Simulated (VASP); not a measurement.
A run of VASP 6.6.1:

Contents of INCAR:

```
SYSTEM = MgSi
ALGO = Fast
EDIFF = 1E-7
ENCUT = 520
GGA = PE
ISIF = 2
ISMEAR = 0
LASPH = .TRUE.
LCHARG = .FALSE.
LREAL = .FALSE.
LWAVE = .FALSE.
NBANDS = 14
NELM = 100
PREC = Accurate
SIGMA = 0.1
```

File KPOINTS:

```
k-points
0
G
  12 12 12
  0 0 0
```

File POSCAR:

```
MgSi
1.0
    2.1015482927     -4.9425302439      0.0000000000
    2.1015482927      4.9425302439      0.0000000000
    0.0000000000      0.0000000000      3.5804156098
Mg Si
2 2
Direct
    0.6400000000      0.3600000000      0.2500000000
    0.3600000000      0.6400000000      0.7500000000
    0.9300000000      0.0700000000      0.2500000000
    0.0700000000      0.9300000000      0.7500000000
```

Potentials or basis: VASP PAW PBE potentials, release 64 (Mg, Si).

Launch:

```sh
$ cat potpaw_PBE.64/Mg/POTCAR potpaw_PBE.64/Si/POTCAR > POTCAR
$ mpirun -np 1 vasp_std > vasp.out
```

Hardware: 1 thread of Intel(R) Xeon(R) 6975P-C (Granite Rapids), with other jobs on the host.

Problem. How long does it take, and how much memory?

Solution. Run time: 2.2 min on 1 thread of Intel(R) Xeon(R) 6975P-C (Granite Rapids), on a shared host, peak memory 0.43 GiB. Counts: scf iterations 16, k points 301.
